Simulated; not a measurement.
Relaxing MnRh

The calculation used DFT PBE, scalar-relativistic, plane waves, PAW. Run with 420 eV cutoff, 14×14×14 k-mesh, Gaussian smearing of 0.10 eV, collinear spin.

What was changed: biaxial strain in the a-b plane, c and atoms relaxed: +4.0 %.

Input:

```yaml
crystal:
  lattice:
    - [3.1539245404, 0.0, 0.0]
    - [0.0, 3.1539245404, 0.0]
    - [0.0, 0.0, 2.9598368763]
  atoms:
    - { symbol: Mn, position: [0.0, 0.0, 0.0], spin: 3.81 }
    - { symbol: Rh, position: [0.5, 0.5, 0.5], spin: 0.6 }
basis:
  ecutwfc: 420
kpoints:
  mp_grid: { grid: [14, 14, 14] }
hamiltonian:
  xc: pbe
scf:
  occupations: { method: gaussian, width: 0.1 }
output:
  forces: true
  stress: true
  eigenvalues: true
  populations: true
magnetization:
  spin_polarized: true
relax:
  adjacent_minimum: "off"
  f_tol: 0.008
  max_steps: 40
  cell: { stress_tol: 0.05, fix: [a, b, gamma] }
```

F is the free energy. Steps run on the plane waves of an earlier cell, but the last one, and at times one on the way, on a freshly chosen basis, so a repeated geometry can differ a little in energy. The held parts of the cell keep their stress, so P needn't end at zero.

Steps:

```tsv
step	F − F(1) (eV)	largest force component (eV/Å)	V (Å³/atom)	P (GPa)
1	0.0000	0.000	14.721	-8.41
2	-0.0052	0.000	14.419	-5.10
3	-0.0058	0.000	14.500	-6.03
4	-0.0058	0.000	14.495	-5.98
5	-0.0055	0.000	14.495	-5.98
```

Relaxed structure:

```
CELL_PARAMETERS angstrom
3.15392 0.00000 0.00000
0.00000 3.15392 0.00000
0.00000 0.00000 2.91439
ATOMIC_POSITIONS crystal
Mn 0.00000 0.00000 0.00000
Rh 0.50000 0.50000 0.50000
```

Symmetry: P4/mmm, No. 123, tetragonal system. The conventional cell has a = 3.154 Å, b = 3.154 Å, c = 2.914 Å, α = 90.00°, β = 90.00°, γ = 90.00°. Around Mn (site symmetry 4/mmm) lie 8 Rh at 2.66 Å and 2 Mn at 2.91 Å. Rh (site symmetry 4/mmm) has 8 Mn at 2.66 Å and 2 Rh at 2.91 Å as nearest neighbours.

The run converged. The run took about 100 core-seconds.